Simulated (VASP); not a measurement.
Wanted: the native input for a VASP 6.6.1 run.

| Item | Value |
| --- | --- |
| Task | single point |
| Functional | PBE |
| Potentials or basis | VASP PAW PBE potentials, release 64 (Be, H) |
| Cutoff | 520 eV |
| k mesh | 2 × 2 × 2 |
| Occupations | fermi-dirac, width 0.05 eV |
| Spin | no spin polarisation |
| Dipole correction | no |
| Further INCAR settings | LREAL = Auto; ALGO = Fast; EDIFF = 1e-07; NBANDS = 26 |

The structure of Be6H11 (a cell with a defect) lies in POSCAR:

```
Be6H11
1.0
   -2.1008000000      4.5864100000      3.8920350000
    2.1008000000     -4.5864100000      3.8920350000
    2.1008000000      4.5864100000     -3.8920350000
Be H
6 11
Direct
    0.1511921045      0.1189668204      0.2601384601
    0.8088209418      0.9132895125      0.6488158924
    0.5898883922      0.3171170416      0.0425733308
    0.3275624596      0.6518500067      0.9738369769
    0.7581967525      0.8192930340      0.0818968640
    0.2029953884      0.2337195455     -0.0371502806
    0.3224661205      0.3473457744      0.5941702319
    0.6690498511      0.5360466552      0.4281764632
    0.7598292474      0.1795689910     -0.0250329653
    0.1278602341      0.6942895999      0.9347130561
    0.9343212696      0.1138802610      0.3977448928
    0.6407019713      0.4629673444      0.9185476505
    0.5732703928      0.9362021355      0.1443511971
    0.0521224567      1.0286443672      0.6381962920
    0.1386217310      0.3413926461      0.2345386812
    0.3291684504      0.5565561609      0.1096267602
    0.3680511206      0.0733608647      0.8808479101
```

The input as run:

INCAR

```
SYSTEM = Be6H11
PREC = Accurate ; ENCUT = 520
EDIFF = 1E-7 ; ISMEAR = -1
SIGMA = 0.05 ; LREAL = Auto
LASPH = .TRUE. ; NELM = 100
ALGO = Fast ; ISIF = 2
LWAVE = .FALSE. ; LCHARG = .TRUE.
GGA = PE ; LELF = .TRUE.
LVHAR = .TRUE. ; NBANDS = 26
```

KPOINTS

```
Automatic mesh
0
G
  2 2 2
  0 0 0
```

Potentials or basis: VASP PAW PBE potentials, release 64 (Be, H).

Run with:

```sh
$ cat potpaw_PBE.64/Be/POTCAR potpaw_PBE.64/H/POTCAR > POTCAR
$ mpirun -np 1 vasp_std > vasp.out
```

Results of the run:

```yaml
Pressure: -3.9 GPa
Largest_force: 1.545 eV/Å
Band_gap_on_the_k_mesh: none (metal or under the smearing width)
```

Caveat: the k mesh is coarse (spacing up to 0.85 Å⁻¹), so the values aren't converged.

It took 2.2 min on 1 thread of AMD EPYC 7R43 64-Core Processor (Zen 3), on a shared host, peak memory 0.28 GiB.
